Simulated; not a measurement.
# ZnPt3 (P1): convergence with smearing width

Aim: find how far smearing width must go before the results for ZnPt3 settle, at LDA. This setting moves, with any that are tied to it; all else stays.

All numbers are computed with an electronic-structure code; they aren't measurements. Logs are shortened: lines on timing, memory, paths and dates and some standing lists are left out, and cuts for length are marked.

**1. The cell of the first run**

The typed cell holds 4 atoms: a = 3.893 Å, b = 3.893 Å, c = 3.893 Å, α = 90.00°, β = 90.00°, γ = 90.00°.

The cell isn't the ideal one: atoms moved at random, drawn with an rms of 0.05 Å.

**2. With smearing width 0.3 eV**

The input, input.yaml:

```yaml
crystal:
  lattice:
    - [3.893, 0.0, 0.0]
    - [0.0, 3.893, 0.0]
    - [0.0, 0.0, 3.893]
  atoms:
    - { symbol: Pt, position: [0.500997, 0.500807, 0.002813] }
    - { symbol: Pt, position: [0.490808, -0.00209, 0.502942] }
    - { symbol: Pt, position: [-0.011903, 0.502387, 0.490742] }
    - { symbol: Zn, position: [-0.005438, -0.000728, 0.000613] }
hamiltonian:
  xc: lda
  pseudopotentials: { kind: paw }
kpoints:
  mp_grid: { grid: [5, 5, 5] }
scf:
  occupations: { method: fermi_dirac, width: 0.3 }
output:
  forces: true
  stress: true
  eigenvalues: true
```

Potentials or basis: built-in PAW.

The run is started by

```console
dft run input.yaml --threads 2 --pin off --max-ram 5632MiB --backend cpu --events-out ev --progress --plain --runs-dir out
```

It took 5.7 s on 2 threads of Arm Neoverse V2, shared host; peak memory 0.37 GiB.

Results:

```yaml
Free_energy: -39982.8688 eV
Pressure: -6.5 GPa
Largest_force: 0.564 eV/Å
Band_gap_on_the_k_mesh: none (metal or under the smearing width)
```

**3. With smearing width 0.2 eV**

Changes to input.yaml since step 2:

```diff
@@ -16,3 +16,3 @@
 scf:
-  occupations: { method: fermi_dirac, width: 0.3 }
+  occupations: { method: fermi_dirac, width: 0.2 }
 output:
```

Potentials or basis: built-in PAW.

The run is started by

```console
dft run input.yaml --threads 2 --pin off --max-ram 5632MiB --backend cpu --events-out ev --progress --plain --runs-dir out
```

Run time: 5.6 s. Hardware: 2 threads of Arm Neoverse V2, shared host; peak memory 0.36 GiB.

What came out:

| Property | Result |
| --- | --- |
| Free energy | -39982.6264 eV |
| Pressure | -7.3 GPa |
| Largest force | 0.572 eV/Å |
| Band gap on the k mesh | none (metal or under the smearing width) |

**4. With smearing width 0.15 eV**

Changes to input.yaml since step 3:

```diff
@@ -16,3 +16,3 @@
 scf:
-  occupations: { method: fermi_dirac, width: 0.2 }
+  occupations: { method: fermi_dirac, width: 0.15 }
 output:
```

The run is started by

```console
dft run input.yaml --threads 2 --pin off --max-ram 5632MiB --backend cpu --events-out ev --progress --plain --runs-dir out
```

It took 5.6 s on 2 threads of Arm Neoverse V2, shared host; peak memory 0.36 GiB.

What came out:

| Item | Value |
| --- | --- |
| Free energy | -39982.5345 eV |
| Pressure | -7.5 GPa |
| Largest force | 0.576 eV/Å |
| Band gap on the k mesh | none (metal or under the smearing width) |

**5. With smearing width 0.1 eV**

Changes to input.yaml since step 4:

```diff
@@ -16,3 +16,3 @@
 scf:
-  occupations: { method: fermi_dirac, width: 0.15 }
+  occupations: { method: fermi_dirac, width: 0.1 }
 output:
```

The run is started by

```console
dft run input.yaml --threads 2 --pin off --max-ram 5632MiB --backend cpu --events-out ev --progress --plain --runs-dir out
```

Wall time 5.4 s (2 threads of Arm Neoverse V2, shared host); peak memory 0.36 GiB.

Results:

| Property | Result |
| --- | --- |
| Free energy | -39982.4629 eV |
| Pressure | -7.7 GPa |
| Largest force | 0.580 eV/Å |
| Band gap on the k mesh | none (metal or under the smearing width) |

**6. With smearing width 0.05 eV**

Changes to input.yaml since step 5:

```diff
@@ -16,3 +16,3 @@
 scf:
-  occupations: { method: fermi_dirac, width: 0.1 }
+  occupations: { method: fermi_dirac, width: 0.05 }
 output:
```

Potentials or basis: built-in PAW.

The run is started by

```console
dft run input.yaml --threads 2 --pin off --max-ram 5632MiB --backend cpu --events-out ev --progress --plain --runs-dir out
```

Wall time 5.4 s (2 threads of Arm Neoverse V2, shared host); peak memory 0.36 GiB.

The run converged. Its results:

* Free energy: -39982.4130 eV
* Pressure: -7.9 GPa
* Largest force: 0.585 eV/Å
* Band gap on the k mesh: none (metal or under the smearing width)

**7. With smearing width 0.025 eV**

Changes to input.yaml since step 6:

```diff
@@ -16,3 +16,3 @@
 scf:
-  occupations: { method: fermi_dirac, width: 0.05 }
+  occupations: { method: fermi_dirac, width: 0.025 }
 output:
```

The run is started by

```console
dft run input.yaml --threads 2 --pin off --max-ram 5632MiB --backend cpu --events-out ev --progress --plain --runs-dir out
```

Run time: 5.4 s. Hardware: 2 threads of Arm Neoverse V2, shared host; peak memory 0.36 GiB.

Results (log left out):

```yaml
Free_energy: -39982.3962 eV
Pressure: -7.8 GPa
Largest_force: 0.587 eV/Å
Band_gap_on_the_k_mesh: none (metal or under the smearing width)
```

**8. With smearing width 0.01 eV**

Changes to input.yaml since step 7:

```diff
@@ -16,3 +16,3 @@
 scf:
-  occupations: { method: fermi_dirac, width: 0.025 }
+  occupations: { method: fermi_dirac, width: 0.01 }
 output:
```

The run is started by

```console
dft run input.yaml --threads 2 --pin off --max-ram 5632MiB --backend cpu --events-out ev --progress --plain --runs-dir out
```

Wall time 5.5 s (2 threads of Arm Neoverse V2, shared host); peak memory 0.36 GiB.

The run converged. Its results:

```
Free energy            : -39982.3894 eV
Pressure               : -7.8 GPa
Largest force          : 0.588 eV/Å
Band gap on the k mesh : none (metal or under the smearing width)
```

**9. With smearing width 0.005 eV**

Changes to input.yaml since step 8:

```diff
@@ -16,3 +16,3 @@
 scf:
-  occupations: { method: fermi_dirac, width: 0.01 }
+  occupations: { method: fermi_dirac, width: 0.005 }
 output:
```

Potentials or basis: built-in PAW.

The run is started by

```console
dft run input.yaml --threads 2 --pin off --max-ram 5632MiB --backend cpu --events-out ev --progress --plain --runs-dir out
```

Standard output:

```text
Warning: RAYON_NUM_THREADS=2 ignored (pool sized by the plan → 2); use --threads N
Engine: dft, aarch64-unknown-linux-gnu
Pseudopotentials: kind: paw
Pseudopotential: Pt, paw, valence charge 18, recommended cutoff 420 eV (normal), Pt.paw
Pseudopotential: Zn, paw, valence charge 12, recommended cutoff 420 eV (normal), Zn.paw
Functional definition: SPW92
  exchange = slater_x
  correlation = pw_c
Crystal: 4 atoms, lattice volume = 59.000 Å³
Basis set: ecut = 420 eV, 1189 PW (Γ)
Bands: 40, of which v1, the nominal top of the filled ones, is band 33 counted from 1 (32 counted from 0)
Symmetry: 1 space group operations
Space group: P1 (ITA 1), of the structure as read, at distance tolerance 3.9e-5 Å
k-points: 63 of 125 (time reversal used)
Non-local potential: Pt, projectors of the file, l = 0: 3, l = 1: 2, l = 2: 2, l = 3: 1
Non-local potential: Zn, projectors of the file, l = 0: 2, l = 1: 2, l = 2: 3, l = 3: 1
PAW form: soft (Blöchl's): semilocal exchange-correlation on the pseudo side does not see the compensation charge
PAW frozen core: Pt, regenerated for the run's functional, and the local potential with it (the file was generated under x = pbe(κ = 0.804, μ = 0.2195149727645171), c = pbe(β = 0.06672455060314922))
PAW frozen core: Zn, regenerated for the run's functional, and the local potential with it (the file was generated under x = pbe(κ = 0.804, μ = 0.2195149727645171), c = pbe(β = 0.06672455060314922))
PAW one-centre angular grid: Pt, 590 points (default); XC on 64 Gauss nodes
PAW one-centre angular grid: Zn, 590 points (default); XC on 64 Gauss nodes
Initial density: superposition of atomic densities (neutral atoms: chi_scale 0, normalization atom), corrected by the library's trained network
Initial wavefunctions: pseudopotential atomic-orbital guess
Functional: x = slater, c = lda
SCF iter   1: F=—  HF=-39982.391767 eV  |F-HF|=—  |Δ(HF+E_count)|=         —  Δρ=8.44e-3  dr2=1.94e-2  ethr=1.77e-3  ⟨swp⟩=6.3  Hψ=9247  notcnv=0
preconditioner: auto → Kerker (q_TF=auto, 2.780 Å⁻¹)  [metal: Δε(μ)=0.006 eV  Ē_g=9.686 eV  σ=0.005 eV  W_gap=0.26  n_scr=18 (ndim 8)  ℏωp=31.3 eV  f_vac=0.000  D(μ)=20.65/eV (n_scr^D=484)]
SCF iter   2: F=—  HF=-39982.389683 eV  |F-HF|=—  |Δ(HF+E_count)|=   2.08e-3  Δρ=4.11e-3  dr2=5.83e-3  ethr=2.94e-5  ⟨swp⟩=2.0  Hψ=4627  notcnv=0  defer=144
SCF iter   3: F=—  HF=-39982.388527 eV  |F-HF|=—  |Δ(HF+E_count)|=   1.16e-3  Δρ=1.96e-3  dr2=1.09e-3  ethr=8.84e-6  ⟨swp⟩=2.0  Hψ=3938  notcnv=0  defer=144
SCF iter   4: F=—  HF=-39982.388143 eV  |F-HF|=—  |Δ(HF+E_count)|=   3.84e-4  Δρ=3.52e-4  dr2=1.04e-4  ethr=1.65e-6  ⟨swp⟩=2.0  Hψ=3967  notcnv=0  defer=81
automatic band count: iteration 4 solves 39 bands in place of 40: the levels show a gap, and the empty bands left out lie too high to hold charge; the band table lists the bands solved (type scf.n_extra_bands for more)
SCF iter   5: F=—  HF=-39982.388125 eV  |F-HF|=—  |Δ(HF+E_count)|=   1.83e-5  Δρ=1.68e-4  dr2=2.40e-5  ethr=1.58e-7  ⟨swp⟩=1.1  Hψ=2385  notcnv=0  defer=81
SCF iter   6: F=—  HF=-39982.388120 eV  |F-HF|=—  |Δ(HF+E_count)|=   5.11e-6  Δρ=1.17e-4  dr2=6.20e-6  ethr=3.64e-8  ⟨swp⟩=2.1  Hψ=3205  notcnv=0  defer=81
SCF iter   7: F=—  HF=-39982.388119 eV  |F-HF|=—  |Δ(HF+E_count)|=   6.28e-7  Δρ=2.16e-5  dr2=2.04e-7  ethr=9.40e-9  ⟨swp⟩=1.9  Hψ=2512  notcnv=0  defer=81
SCF iter   8: F=-39982.388119 eV  HF=-39982.388119 eV  |F-HF|=3.79e-8  |Δ(HF+E_count)|=   1.11e-7  Δρ=8.04e-6  dr2=4.59e-8  ethr=1.52e-10  ⟨swp⟩=6.4  Hψ=9194  notcnv=0
SCF 1 converged in 8 iterations: F = -39982.388119 eV  dr2 = 4.59e-8
SCF converged after 8 iterations
Free energy (F): -39982.388119 eV
Harris-Foulkes:  -39982.388119 eV  (|F-HF|=3.79e-8)
Internal energy: -39982.387114 eV  (E = F + TS)
E sigma→0 (E₀):  -39982.387617 eV
Entropy (-TS):   -0.001005 eV (-0.251 meV/atom)
Fermi energy:    20.179822 eV
--- Per-component energies (eV) ---
  E_band       = -383.135795
  E_kinetic    = 2048.885374
  E_local      = -6015.165251  (includes V_loc(G=0)·N_el)
  E_nonlocal   = 1236.938921
  E_hartree    = 2296.494437
  E_xc         = -918.016124
  E_vxc        = -963.506929  (∫ρ·V_xc dr)
  E_paw        = -29289.433617  (= ΣΔE_a)
  E_vpaw       = -1283.279032  (= ΣTr[D̂ρ^β])
  E_aug_tail   = 0.000131  (compensation charges beyond the density's cutoff)
  E_ewald      = -9345.039734
  E_core_change = 2.948750  (= ΣΔE_core)
  E_smearing   = -0.001005  (= −TS)
  E_closure    = -0.000000  (closes the sum)
  Σ components = -39982.388119   (vs F -39982.388119, Δ=0.00e0)
--- Forces (eV/Å), atoms counted from 1 ---
  atom   1  Pt    -0.38352380    -0.10612113    -0.33511068
  atom   2  Pt    -0.08891332     0.20387397     0.03564373
  atom   3  Pt     0.41862136    -0.15097674     0.38517962
  atom   4  Zn     0.05380725     0.05322556    -0.08571412
  max |Σ_I F_I| component: 8.51e-6 eV/Å
--- Stress (GPa, compression-positive) ---
       -7.708338      -0.012948       0.325367
       -0.012948      -7.815758      -0.014662
        0.325366      -0.014662      -7.668563
  P = ⅓ Tr σ = -7.7309 GPa (-77.309 kbar)
--- Band table (eV; the first three rows and the last of 63) ---
  k-point 0: bands = ["-78.2065", "-78.1714", "-78.1654", "-32.5115", "-32.5031", "-32.4999", "-32.2601", "-32.2573", "-32.2568", "-32.1563", "-32.1548", "-32.1527", "9.9887", "12.6777", "12.6816", "12.9092", "12.9121", "12.9128", "13.0940", "14.9569", "14.9621", "14.9708", "15.6306", "15.6417", "18.3928", "18.4069", "18.4119", "19.5339", "19.5434", "20.4907", "20.9713", "20.9772", "20.9891", "21.3380", "21.3398", "21.3933", "26.9233", "28.2792", "28.2840"]
  k-point 1: bands = ["-78.2033", "-78.1740", "-78.1659", "-32.4932", "-32.4824", "-32.4733", "-32.2713", "-32.2628", "-32.2538", "-32.1894", "-32.1669", "-32.1653", "10.4950", "12.7995", "12.8336", "12.9873", "13.0382", "13.0391", "13.4228", "14.9405", "15.1314", "15.1483", "15.3721", "15.8926", "17.8141", "17.8184", "18.2558", "18.9112", "19.4644", "19.5668", "19.5837", "19.6894", "20.1112", "20.9834", "23.3002", "23.3066", "26.3284", "28.1622", "29.7852"]
  k-point 2: bands = ["-78.1957", "-78.1812", "-78.1664", "-32.4582", "-32.4475", "-32.3934", "-32.2963", "-32.2801", "-32.2711", "-32.2526", "-32.1849", "-32.1839", "11.8520", "12.9117", "13.0745", "13.1227", "13.2768", "13.2779", "13.9881", "14.5569", "14.9048", "15.5121", "15.5285", "16.6391", "17.0043", "17.0309", "17.5527", "17.9786", "18.0654", "18.4834", "18.5046", "18.8278", "19.6529", "20.9871", "25.3011", "25.8620", "25.8665", "27.9412", "28.4545"]
  k-point 62: bands = ["-78.1916", "-78.1814", "-78.1701", "-32.5307", "-32.3873", "-32.3758", "-32.3447", "-32.3294", "-32.2491", "-32.1963", "-32.1877", "-32.1721", "12.4139", "13.0084", "13.1108", "13.2707", "13.3368", "13.4973", "14.0132", "14.8538", "15.1793", "15.5853", "15.7539", "16.3103", "16.5057", "16.6811", "16.7033", "18.1732", "18.3356", "18.5834", "18.8175", "19.0431", "19.8526", "20.3389", "23.7281", "24.0267", "25.2921", "25.7293", "29.8477"]
```

Run time: 5.5 s. Hardware: 2 threads of Arm Neoverse V2, shared host; peak memory 0.36 GiB.

What came out:

```
Free energy            : -39982.3881 eV
Pressure               : -7.7 GPa
Largest force          : 0.589 eV/Å
Band gap on the k mesh : none (metal or under the smearing width)
```

**10. Summary**

| smearing width | energy less the tightest run, at zero smearing (meV/atom) | pressure (GPa) | largest force (eV/Å) | SCF cycles | CPU time (s) | peak memory (GiB) |
| --- | --- | --- | --- | --- | --- | --- |
| 0.3 eV | -14.87 | -6.53 | 0.564 | 7 | 11 | 0.37 |
| 0.2 eV | -8.83 | -7.26 | 0.572 | 7 | 11 | 0.36 |
| 0.15 eV | -6.00 | -7.52 | 0.576 | 7 | 11 | 0.36 |
| 0.1 eV | -3.59 | -7.73 | 0.580 | 7 | 11 | 0.36 |
| 0.05 eV | -1.46 | -7.86 | 0.585 | 7 | 11 | 0.36 |
| 0.025 eV | -0.41 | -7.84 | 0.587 | 7 | 11 | 0.36 |
| 0.01 eV | -0.05 | -7.77 | 0.588 | 7 | 11 | 0.36 |
| 0.005 eV | 0.00 | -7.73 | 0.589 | 8 | 11 | 0.36 |

Against the tightest run, the energy stays within 1 meV/atom from 0.025 eV on; the pressure stays within 0.1 GPa from 0.01 eV on; the largest force stays within 0.005 eV/Å from 0.05 eV on. Narrower smearing needs a denser k mesh, so at a fixed mesh the narrowest width isn't the most accurate. The tightest run that finished is the yardstick and may itself not be fully converged.

Caveats: the PAW data sets come from PBE, with cores solved anew for the run's functional, which leaves a small shift of forces and pressure.
